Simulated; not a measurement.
# Density of states of Sr3SnO

```
CELL_PARAMETERS angstrom
5.12000 0.00000 0.00000
0.00000 5.12000 0.00000
0.00000 0.00000 5.12000
ATOMIC_POSITIONS crystal
Sr 0.00000 0.50000 0.50000
Sr 0.50000 0.00000 0.50000
Sr 0.50000 0.50000 0.00000
Sn 0.00000 0.00000 0.00000
O 0.50000 0.50000 0.50000
```

The cell is COD entry 1530998, as deposited and not checked against the literature; nothing was relaxed. It differs from other determinations.

No spin–orbit coupling, which matters for the heavy atoms here.

Theory: DFT, PBE, all-electron LAPW, scalar-relativistic.

Numerical set-up: a Γ-centred 5×5×5 k mesh, Fermi–Dirac smearing of 0.01 eV, basis error target 0.5 meV/atom, no spin polarisation.

States per eV and cell, averaged over 0.6 eV, from -5.2 to 3.6 eV, with energies (bin centres) from the Fermi level; empty bins are left out. 

```json
{"E (eV)": "-5.0", "total": "2.02"}
{"E (eV)": "-4.4", "total": "4.53"}
{"E (eV)": "-3.8", "total": "3.45"}
{"E (eV)": "-2.6", "total": "0.97"}
{"E (eV)": "-2.0", "total": "2.79"}
{"E (eV)": "-1.4", "total": "3.99"}
{"E (eV)": "-0.8", "total": "2.18"}
{"E (eV)": "-0.2", "total": "0.08"}
{"E (eV)": "0.4", "total": "0.53"}
{"E (eV)": "1.0", "total": "3.58"}
{"E (eV)": "1.6", "total": "5.44"}
{"E (eV)": "2.2", "total": "6.87"}
{"E (eV)": "2.8", "total": "2.48"}
{"E (eV)": "3.4", "total": "3.99"}
```

The run behind this (5 atoms in its input) needed 56 s of wall time on 2 threads (processor not recorded). The program was a development build.
